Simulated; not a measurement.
Input and command of a plane-wave DFT calculation:

```yaml
crystal:
  lattice:
    - [2.5459997064, 1.4699336158, 4.77767]
    - [-2.5459997064, 1.4699336158, 4.77767]
    - [0.0, -2.9398672317, 4.77767]
  atoms:
    - { symbol: Sn, position: [0.0, 0.0, 0.0] }
    - { symbol: Au, position: [0.6693, 0.6693, 0.6693] }
    - { symbol: Au, position: [0.3307, 0.3307, 0.3307], spin: 2.0 }
    - { symbol: Au, position: [0.5, 0.17365, 0.82635] }
    - { symbol: Au, position: [0.82635, 0.5, 0.17365] }
    - { symbol: Au, position: [0.17365, 0.82635, 0.5] }
basis:
  ecutwfc: 420
kpoints:
  mp_grid: { grid: [3, 3, 3] }
hamiltonian:
  xc: pbe
scf:
  occupations: { method: gaussian, width: 0.1 }
  lower_state_search: "off"
output:
  forces: true
  stress: true
  eigenvalues: true
  populations: true
magnetization:
  spin_polarized: true
  magnetic_field: 10
```

```bash
dft run input.yaml --threads 1 --pin off --max-ram 2048MiB --backend cpu --events-out ev --progress --plain --runs-dir out
```

Processor: Arm Neoverse N1, 1 thread, on a host shared with other jobs.

Task: Estimate time, memory and problem size.

Result: About 42 s on 1 thread of Arm Neoverse N1, with other jobs on the host, peak memory 0.43 GiB. It solves 67 bands at 6 k points (the mesh reduced by the symmetry that the task leaves, which can be less than the crystal's) with about 2121 plane waves, in 18 SCF iterations.
